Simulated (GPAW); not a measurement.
# Si (P6_3/mmc) in GPAW: a series of runs, part 2 of 2

GPAW 26.7.0. Earlier steps stand in the parts before.

## (3) Relaxation of cell and atoms, PBEsol, target pressure 30 GPa, at which the enthalpy is minimised

run.py reads:

```python
from ase import Atoms
from ase.filters import FrechetCellFilter
from ase.io import write
from ase.optimize import BFGS
from ase.units import GPa
from gpaw import GPAW, PW, setup_paths

setup_paths.insert(0, '.')

atoms = Atoms(['Si', 'Si', 'Si', 'Si'],
              cell=[[3.8313174605, 0.0, 0.0],
                    [-1.9156587303, 3.3180182508, 0.0],
                    [0.0, 0.0, 6.3326220002]],
              scaled_positions=[[0.6666666667, 0.3333333333, 0.9369905],
                                [0.3333333333, 0.6666666667, 0.4369905],
                                [0.6666666667, 0.3333333333, 0.5630095],
                                [0.3333333333, 0.6666666667, 0.0630095]],
              pbc=True)

calc = GPAW(mode=PW(600),
            xc='PBEsol',
            kpts={'size': (7, 7, 4), 'gamma': True},
            occupations={'name': 'fermi-dirac', 'width': 0.05},
            nbands=18,
            convergence={'density': 1e-05, 'forces': 0.0001},
            maxiter=150,
            txt='gpaw.txt')
atoms.calc = calc
opt = BFGS(FrechetCellFilter(atoms, scalar_pressure=30 * GPa), trajectory='relax.traj', logfile='-')
done = opt.run(fmax=0.02, steps=60)
calc.write('gs.gpw')
write('result.traj', atoms)
print('Converged:', done)
print('Cell:', atoms.cell.cellpar().round(4))
print('Volume:', round(atoms.get_volume(), 4))
print(atoms.get_scaled_positions().round(5))
```

Potentials or basis: PAW data sets generated in the run's folder for this functional, pw.

Run with:

```
> gpaw-setup -f PBEsol Si
> OMP_NUM_THREADS=1 python run.py
```

gpaw.txt:

```text
__  _  _
 | _ |_)|_||  |
 |__||  | ||/\| - 26.7.0

Input parameters:
  mode=PW(ecut=600.0),
  convergence={'density': 1e-05, 'forces': 0.0001},
  kpts=MonkhorstPack(size=(7, 7, 4), gamma=True),
  maxiter=150,
  nbands=18,
  occupations=Occupations(name='fermi-dirac', width=0.05),
  xc=XC(name='PBEsol')

Diagonalizing LCAO Hamiltonian
Converting LCAO to pw mode

            Si

            Si
        Si

        Si

Atoms  # Å, Bohr magnetons
|   | symbol |         x |        y |        z |    initial magnetic moments |
|---|--------|-----------|----------|----------|-----------------------------|
| 0 |     Si |  1.915659 | 1.106006 | 5.933607 | ( 0.0000,  0.0000,  0.0000) |
| 1 |     Si | -0.000000 | 2.212012 | 2.767296 | ( 0.0000,  0.0000,  0.0000) |
| 2 |     Si |  1.915659 | 1.106006 | 3.565326 | ( 0.0000,  0.0000,  0.0000) |
| 3 |     Si | -0.000000 | 2.212012 | 0.399015 | ( 0.0000,  0.0000,  0.0000) |

Unit cell  # Å
| periodic |         x |        y |        z |  lengths |     angles |
|----------|-----------|----------|----------|----------|------------|
|      yes |  3.831317 | 0.000000 | 0.000000 | 3.831317 |  90.000000 |
|      yes | -1.915659 | 3.318018 | 0.000000 | 3.831317 |  90.000000 |
|      yes |  0.000000 | 0.000000 | 6.332622 | 6.332622 | 120.000000 |
[... 157 lines left out ...]
Fermi level: 5.627
Eigenvalues  # (at kpt = [0.000, 0.000, 0.000])
| band index |      eig [eV] | occ [0-2] |
|------------|---------------|-----------|
|          0 |        -6.754 |     2.000 |
|          1 |        -4.453 |     2.000 |
|          2 |        -1.794 |     2.000 |
|          3 |         3.944 |     2.000 |
|          4 |         3.944 |     2.000 |
|          5 |         5.118 |     2.000 |
[... 8 lines left out ...]
|         14 |         9.601 |     0.000 |
|         15 |        11.340 |     0.000 |
|        ... |               |           |
|         17 |        12.457 |     0.000 |

Gap: 0.366 eV
Transition (v -> c):
  (s=0, k=0, n=7, [0.00, 0.00, 0.00]) -> (s=0, k=19, n=8, [0.43, 0.00, 0.00])
Direct/indirect transitions are different
Direct gap: 0.952 eV
Transition at: (s=0, k=0, n=7, [0.00, 0.00, 0.00])

Stress tensor  # eV/Ang^3
|        x |         y |         z |
|----------|-----------|-----------|
| 0.000936 |  0.000000 |  0.000000 |
| 0.000000 |  0.000936 | -0.000000 |
| 0.000000 | -0.000000 |  0.001313 |

Forces  # eV/Ang
|        x |        y |        z |
|----------|----------|----------|
|  0.00000 |  0.00000 |  0.01013 |  # Si   0
| -0.00000 | -0.00000 |  0.01013 |  # Si   1
| -0.00000 |  0.00000 | -0.01013 |  # Si   2
|  0.00000 | -0.00000 | -0.01013 |  # Si   3

Interpolating wave functions to new cell

           Si

           Si
        Si

        Si

Atoms  # Å, Bohr magnetons
|   | symbol |         x |        y |        z |    initial magnetic moments |
|---|--------|-----------|----------|----------|-----------------------------|
| 0 |     Si |  1.889922 | 1.091147 | 5.853873 | ( 0.0000,  0.0000,  0.0000) |
| 1 |     Si | -0.000000 | 2.182294 | 2.730186 | ( 0.0000,  0.0000,  0.0000) |
| 2 |     Si |  1.889922 | 1.091147 | 3.517188 | ( 0.0000,  0.0000,  0.0000) |
| 3 |     Si | -0.000000 | 2.182294 | 0.393501 | ( 0.0000,  0.0000,  0.0000) |

Unit cell  # Å
| periodic |         x |         y |         z |  lengths |     angles |
|----------|-----------|-----------|-----------|----------|------------|
|      yes |  3.779844 | -0.000000 | -0.000000 | 3.779844 |  90.000000 |
|      yes | -1.889922 |  3.273441 |  0.000000 | 3.779844 |  90.000000 |
|      yes | -0.000000 |  0.000000 |  6.247375 | 6.247375 | 120.000000 |

Number of symmetries: 12
Symmetry operations  # r_c * U_cc + t_c -> r_c
|    | kind |            matrix            |
|----|------|------------------------------|
|  0 |  σ   |  1, 1, 0,  0,-1, 0,  0, 0, 1 |
|  1 |  S6  |  1, 1, 0, -1, 0, 0,  0, 0,-1 |
|  2 |  E   |  1, 0, 0,  0, 1, 0,  0, 0, 1 |
|  3 |  C2  |  1, 0, 0, -1,-1, 0,  0, 0,-1 |
|  4 |  C2  |  0, 1, 0,  1, 0, 0,  0, 0,-1 |
|  5 |  C3  |  0, 1, 0, -1,-1, 0,  0, 0, 1 |
|  6 |  S6  |  0,-1, 0,  1, 1, 0,  0, 0,-1 |
|  7 |  σ   |  0,-1, 0, -1, 0, 0,  0, 0, 1 |
|  8 |  σ   | -1, 0, 0,  1, 1, 0,  0, 0, 1 |
|  9 |  i   | -1, 0, 0,  0,-1, 0,  0, 0,-1 |
| 10 |  C3  | -1,-1, 0,  1, 0, 0,  0, 0, 1 |
| 11 |  C2  | -1,-1, 0,  0, 1, 0,  0, 0,-1 |
[... 139 lines left out ...]
Fermi level: 5.998
Eigenvalues  # (at kpt = [0.000, 0.000, 0.000])
| band index |      eig [eV] | occ [0-2] |
|------------|---------------|-----------|
|          0 |        -6.644 |     2.000 |
|          1 |        -4.240 |     2.000 |
|          2 |        -1.598 |     2.000 |
|          3 |         4.295 |     2.000 |
|          4 |         4.295 |     2.000 |
|          5 |         5.510 |     2.000 |
[... 8 lines left out ...]
|         14 |        10.050 |     0.000 |
|         15 |        11.716 |     0.000 |
|        ... |               |           |
|         17 |        12.949 |     0.000 |

Gap: 0.279 eV
Transition (v -> c):
  (s=0, k=0, n=7, [0.00, 0.00, 0.00]) -> (s=0, k=19, n=8, [0.43, 0.00, 0.00])
Direct/indirect transitions are different
Direct gap: 1.058 eV
Transition at: (s=0, k=0, n=7, [0.00, 0.00, 0.00])

Stress tensor  # eV/Ang^3
|         x |         y |         z |
|-----------|-----------|-----------|
| -0.024734 | -0.000000 |  0.000000 |
| -0.000000 | -0.024734 | -0.000000 |
|  0.000000 | -0.000000 | -0.024515 |

Forces  # eV/Ang
|        x |        y |        z |
|----------|----------|----------|
| -0.00000 |  0.00000 | -0.01094 |  # Si   0
|  0.00000 | -0.00000 | -0.01094 |  # Si   1
| -0.00000 |  0.00000 |  0.01094 |  # Si   2
|  0.00000 | -0.00000 |  0.01094 |  # Si   3

Interpolating wave functions to new cell

           Si
[... 788 lines left out ...]
convergence criteria:
- Maximum integral of absolute [dens]ity change: 1e-05 electrons / valence electron
- Maximum change in the atomic [forces] across last 2 cycles: 0.0001 eV/Ang OR
Maximum error relative to the maximum force is below inf
- Maximum [total energy] change in last 3 cyles: 0.0005 eV / valence electron
- Maximum integral of absolute [eigenst]ate change: 4e-08 eV^2 / valence electron
maximum number of iterations: 150

SCF iterations
|iter     | |      energy | eigst |  dens |force |
|---------|-|-------------|-------|-------|------|
|iter:   1| |  -21.726906 | -4.85 |       |      |
|iter:   2| |  -21.726905 | -7.42c| -3.30 |      |
|iter:   3| |  -21.726896c| -6.72 | -3.33 |      |
|iter:   4| |  -21.726896c| -8.04c| -4.03 |      |
|iter:   5| |  -21.726895c| -8.32c| -4.57 |      |
|iter:   6| |  -21.726895c| -9.06c| -5.36c|      |
|iter:   7| |  -21.726895c| -9.83c| -6.22c|-5.55c|

Converged in 7 steps
Energy contributions relative to reference atoms: (reference = -31486.786841)

Energy contributions:
  Kinetic:          78.295865
  Coulomb:         -64.638500
  Zero:             -0.089733
  External:          0.000000
  Xc:              -35.293255
  Entropy:          -0.002546
  Spinorbit:         0.000000
  ----------------------------
  Free energy:     -21.728168
  Extrapolated:    -21.726895
[... 830 lines left out ...]
convergence criteria:
- Maximum integral of absolute [dens]ity change: 1e-05 electrons / valence electron
- Maximum change in the atomic [forces] across last 2 cycles: 0.0001 eV/Ang OR
Maximum error relative to the maximum force is below inf
- Maximum [total energy] change in last 3 cyles: 0.0005 eV / valence electron
- Maximum integral of absolute [eigenst]ate change: 4e-08 eV^2 / valence electron
maximum number of iterations: 150

SCF iterations
|iter     | |      energy | eigst |  dens |force |
|---------|-|-------------|-------|-------|------|
|iter:   1| |  -21.719175 | -5.09 |       |      |
|iter:   2| |  -21.719171 | -7.83c| -3.30 |      |
|iter:   3| |  -21.719151c| -6.43 | -3.33 |      |
|iter:   4| |  -21.719151c| -8.02c| -4.13 |      |
|iter:   5| |  -21.719151c| -8.43c| -4.67 |      |
|iter:   6| |  -21.719151c| -9.10c| -5.40c|      |
|iter:   7| |  -21.719151c| -9.68c| -6.00c|-5.38c|

Converged in 7 steps
Energy contributions relative to reference atoms: (reference = -31486.786841)

Energy contributions:
  Kinetic:          78.399289
  Coulomb:         -64.714658
  Zero:             -0.089799
  External:          0.000000
  Xc:              -35.312597
  Entropy:          -0.002771
  Spinorbit:         0.000000
  ----------------------------
  Free energy:     -21.720536
  Extrapolated:    -21.719151
[... 27 lines left out ...]
Stress tensor  # eV/Ang^3
|         x |         y |         z |
|-----------|-----------|-----------|
| -0.187145 | -0.000000 |  0.000000 |
| -0.000000 | -0.187145 |  0.000000 |
| -0.000000 | -0.000000 | -0.187390 |

Forces  # eV/Ang
|        x |        y |        z |
|----------|----------|----------|
| -0.00000 |  0.00000 |  0.00595 |  # Si   0
|  0.00000 | -0.00000 |  0.00595 |  # Si   1
| -0.00000 |  0.00000 | -0.00595 |  # Si   2
|  0.00000 | -0.00000 | -0.00595 |  # Si   3

# Writing to gs.gpw (mode='')
```

Results:

| Quantity | Value |
| --- | --- |
| Free energy | -21.7205 eV |
| Relaxed volume | 16.30 Å³/atom |
| Relaxed cell | a = 3.563 Å, b = 3.563 Å, c = 5.930 Å, α = 90.00°, β = 90.00°, γ = 120.00° |
| Space group after relaxing (to 0.05 Å) | P6_3/mmc (No. 194) |
| Energy change on relaxing (the enthalpy is what falls) | +298.0 meV/atom |
| Ionic steps | 10 |
| Pressure after relaxing | 30.0 GPa |
| Largest force after relaxing | 0.006 eV/Å |
| Band gap on the k mesh | none (metal or under the smearing width) |

Forces in eV/Å, atoms in the order of the input:
```
Si   0.000  0.000  0.006
Si   0.000  0.000  0.006
Si   0.000  0.000 -0.006
Si   0.000  0.000 -0.006
```

The path:
```
step  energy change (eV)  largest force (eV/Å)  pressure (GPa)  volume (Å³)
   1              0.0000                0.0101           -0.17        80.50
   2              0.0366                0.0109            3.95        77.30
   3              0.9596                0.0787           26.06        66.54
   4              1.2203                0.0472           30.51        65.06
   5              1.1904                0.0314           30.01        65.22
   6              1.1844                0.0174           29.91        65.25
   7              1.1768                0.0221           29.77        65.29
   8              1.1796                0.0345           29.80        65.27
   9              1.1883                0.0220           29.93        65.23
  10              1.1921                0.0059           30.00        65.20
```

Final structure:
```xyz
4
Lattice="3.5632 0.0000 0.0000 -1.7816 3.0858 0.0000 0.0000 0.0000 5.9302" Properties=species:S:1:pos:R:3 pbc="T T T"
Si    1.7816    1.0286    5.5492
Si    0.0000    2.0572    2.5842
Si    1.7816    1.0286    3.3460
Si    0.0000    2.0572    0.3809
```

Caveat: the real-space grid changes only in steps as the cell moves; the volume moved by over 15 % at a fixed basis, so the end points are rough.
